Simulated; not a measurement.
# Bi: competing structures

The calculation used DFT PBEsol, scalar-relativistic, plane waves, PAW. Settings: cutoff 420 eV, Γ-centred meshes no coarser than 0.19 Å⁻¹ for metals and 0.3 Å⁻¹ for insulators (2π included), Gaussian smearing.

These are static lattice energies at zero pressure. Larger cells and other orderings weren't all tried, so the list isn't exhaustive. The k mesh leaves about 4 meV/atom of noise in metals. Spin–orbit coupling is left out. No run is spin-polarised.

```tsv
#	started from	space group	atoms	V (Å³/atom)	ΔE (meV/atom)	gap on mesh (eV)
1	grey arsenic (A7) type	R-3m (No. 166)	2	34.4	0	0.00
2	database cell	C2/m (No. 12)	2	32.4	18	0.00
3	beta-tin type	I4_1/amd (No. 141)	2	32.4	21	0.00
4	database cell	C2/m (No. 12)	2	32.3	22	0.00
5	database cell	Pmma (No. 51)	2	33.1	23	0.00
6	simple cubic type	Pm-3m (No. 221)	1	33.4	25	0.00
7	database cell	Pnma (No. 62)	4	32.8	28	0.00
8	simple hexagonal type	P6/mmm (No. 191)	1	32.1	38	0.00
9	database cell	Cmce (No. 64)	8	30.8	40	0.00
10	black phosphorus type	Cmce (No. 64)	4	33.3	46	0.00
11	database cell	Im-3m (No. 229)	1	30.1	81	0.00
12	hcp type	P6_3/mmc (No. 194)	2	30.1	96	0.00
13	samarium (9R) type	R-3m (No. 166)	3	30.1	102	0.00
14	omega type	P6/mmm (No. 191)	3	30.4	102	0.00
15	dhcp type	P6_3/mmc (No. 194)	4	30.1	110	0.00
16	indium (bct) type	I4/mmm (No. 139)	1	30.3	135	0.00
17	lonsdaleite type	P6_3/mmc (No. 194)	4	43.0	136	0.00
18	fcc type	Fm-3m (No. 225)	1	30.2	138	0.00
19	database cell	I4/mcm (No. 140)	4	38.4	206	0.00
20	alpha-boron type, changed	R-3m (No. 166)	12	37.7	211	0.00
21	beta-tungsten (A15) type	Pm-3n (No. 223)	8	30.8	223	0.00
22	diamond type	Fd-3m (No. 227)	2	46.0	271	0.00
23	graphite type, changed	P6_3/mmc (No. 194)	4	38.7	352	0.00
```

The lowest structure: Space group R-3m (No. 166), trigonal, a = 4.525 Å, c = 11.653 Å. Bi has 3 Bi at 3.08 Å and 3 Bi at 3.45 Å.

```xyz
2
Lattice="2.2623 1.3061 3.8843 -2.2623 1.3061 3.8843 0.0000 -2.6122 3.8843" Properties=species:S:1:pos:R:3 pbc="T T T"
Bi    0.0000    0.0000    2.7582
Bi    0.0000    0.0000    8.8947
```

The second: Space group C2/m (No. 12), monoclinic, a = 7.037 Å, b = 6.282 Å, c = 3.299 Å, β = 117.4°. Bi is coordinated by 6 Bi at 3.23–3.30 Å.

Q: Which structure would take over first under pressure, if all were incompressible?

A: Number 2, C2/m (No. 12), has the least ΔE/ΔV: 18 meV/atom over 34.43 − 32.38 Å³/atom, about 1.4 GPa. This crude estimate ignores compression.

Run times: 32 of the runs behind this (PBEsol cell relaxation) needed 7.9 s to 17 min of wall time each (median 83 s), on 1 to 2 threads of Arm Neoverse V1 or Arm Neoverse V2 (where recorded). Some hosts were shared, so the times are rough. The program was a development build.
